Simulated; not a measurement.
Wanted: the native input for a run.

* Task: band structure
* Functional: LDA
* Potentials or basis: built-in PAW
* Cutoff: 420 eV (not typed: the program's choice for these potentials)
* k mesh: 10 × 10 × 5
* Occupations: fermi-dirac, width 0.05 eV
* Spin: no spin polarisation
* Path: [["G", "M", "K", "G", "A", "L", "H", "A"], ["L", "M"], ["K", "H"]]
* Points for each segment of the path: 14

The system is AlGaN2.

```xyz
4
Lattice="3.1453 0.0000 0.0000 -1.5726 2.7239 0.0000 0.0000 0.0000 5.0969" Properties=species:S:1:pos:R:3 pbc="T T T"
Ga    1.5726    0.9080    2.5340
Al    0.0000    0.0000    5.0931
N     0.0000    0.0000    3.2017
N     1.5726    0.9080    0.5699
```

The cell comes from a database or a generator and needn't be the stable form of this composition.

One way to write it, as run:

input.yaml

```yaml
crystal:
  lattice:
    - [3.1452826441, 0.0, 0.0]
    - [-1.572641322, 2.7238946718, 0.0]
    - [0.0, 0.0, 5.09689373]
  atoms:
    - { symbol: Ga, position: [0.6666666667, 0.3333333333, 0.49717421] }
    - { symbol: Al, position: [0.0, 0.0, 0.99926377] }
    - { symbol: "N", position: [0.0, 0.0, 0.62815839] }
    - { symbol: "N", position: [0.6666666667, 0.3333333333, 0.11180364] }
hamiltonian:
  xc: lda
  pseudopotentials: { kind: paw }
kpoints:
  mp_grid: { grid: [10, 10, 5] }
  band_path:
    path:
      - [[0.0, 0.0, 0.0], [0.5, 0.0, 0.0], [0.3333333333, 0.3333333333, 0.0], [0.0, 0.0, 0.0], [0.0, 0.0, 0.5], [0.5, 0.0, 0.5], [0.3333333333, 0.3333333333, 0.5], [0.0, 0.0, 0.5]]
      - [[0.5, 0.0, 0.5], [0.5, 0.0, 0.0]]
      - [[0.3333333333, 0.3333333333, 0.0], [0.3333333333, 0.3333333333, 0.5]]
    npoints: 14
scf:
  occupations: { method: fermi_dirac, width: 0.05 }
  n_extra_bands: 10
output:
  forces: true
  stress: true
  eigenvalues: true
  fatbands: true
```

Potentials or basis: built-in PAW.

The run is started by

```bash
$ dft run input.yaml --threads 2 --pin off --max-ram 5632MiB --backend cpu --events-out ev --progress --plain --runs-dir out
```

It gave:

```yaml
Pressure: -5.0 GPa
Largest_force: 0.178 eV/Å
Band_gap_on_the_k_mesh: 2.89 eV, direct
Band_gap_along_the_path: 2.89 eV, direct
```

Caveat: the pressure holds a Pulay correction of +0.7 GPa for the finite cutoff; the PAW data sets come from PBE, with cores solved anew for the run's functional, which leaves a small shift of forces and pressure.

It took 8.7 s on 2 threads of Arm Neoverse V1 (shared host), peak memory 0.36 GiB.
